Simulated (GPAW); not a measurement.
Input of a GPAW 26.7.0 run:

File run.py:

```python
from ase.calculators.mixing import SumCalculator
from ase.eos import EquationOfState
from ase.io import Trajectory, read
from ase.units import GPa
from dftd4.ase import DFTD4
from gpaw import GPAW, PW, setup_paths

setup_paths.insert(0, '.')

atoms = read('InTe.cif')

traj = Trajectory('eos.traj', 'w')
volumes, energies = [], []
for x in [0.94, 0.96, 0.98, 1.0, 1.02, 1.04, 1.06]:
    a = atoms.copy()
    a.set_cell(atoms.cell * x**(1 / 3), scale_atoms=True)
    calc = GPAW(mode=PW(600),
                xc='PBEsol',
                kpts={'size': (6, 6, 6), 'gamma': True},
                occupations={'name': 'fermi-dirac', 'width': 0.05},
                nbands=18,
                convergence={'density': 1e-05, 'energy': 1e-05},
                maxiter=150,
                txt=f'eos-{x:.2f}.txt')
    a.calc = SumCalculator([calc, DFTD4(method='pbesol')])
    energies.append(a.get_potential_energy())
    volumes.append(a.get_volume())
    p = -a.get_stress()[:3].mean() / GPa
    calc.write(f'eos-{x:.2f}.gpw')
    traj.write(a)
    print(f'{x:.2f} {volumes[-1]:10.4f} A^3 {energies[-1]:14.6f} eV {p:9.3f} GPa', flush=True)

v0, e0, B = EquationOfState(volumes, energies, eos='birchmurnaghan').fit()
print(f'V0 = {v0:.4f} A^3, E0 = {e0:.6f} eV, B0 = {B / GPa:.2f} GPa')
```

The input InTe.cif:

```cif
data_InTe
_cell_length_a 4.35577777
_cell_length_b 4.35577777
_cell_length_c 4.35577777
_cell_angle_alpha 60.00000000
_cell_angle_beta 60.00000000
_cell_angle_gamma 60.00000000
_space_group_name_H-M_alt 'P1'
_space_group_name_Hall 'P 1'
_space_group_IT_number 1
loop_
_space_group_symop_operation_xyz
'x,y,z'
loop_
_atom_site_label
_atom_site_type_symbol
_atom_site_symmetry_multiplicity
_atom_site_Wyckoff_symbol
_atom_site_fract_x
_atom_site_fract_y
_atom_site_fract_z
_atom_site_occupancy
Te1 Te 1 a 0.5000000000 0.5000000000 0.5000000000 1
In1 In 1 a 0.0000000000 0.0000000000 0.0000000000 1
```

Potentials or basis: PAW data sets generated in the run's folder for this functional, pw.

The run is started by

```sh
$ gpaw-setup -f PBEsol In Te
$ OMP_NUM_THREADS=1 python run.py
```

(1) Predict the bulk modulus.

(2) What does it give for the pressure derivative of the bulk modulus?

(3) What does it give for the equilibrium volume?

Results:

(1) 53 GPa.

(2) 5.7.

(3) 28.24 Å³/atom.

The PBEsol+D4 equation of state behind this (2 atoms in its input) took 42 s of wall time on one thread of Intel Xeon 6975P-C (Granite Rapids). The host was shared with other jobs, which can slow a run.
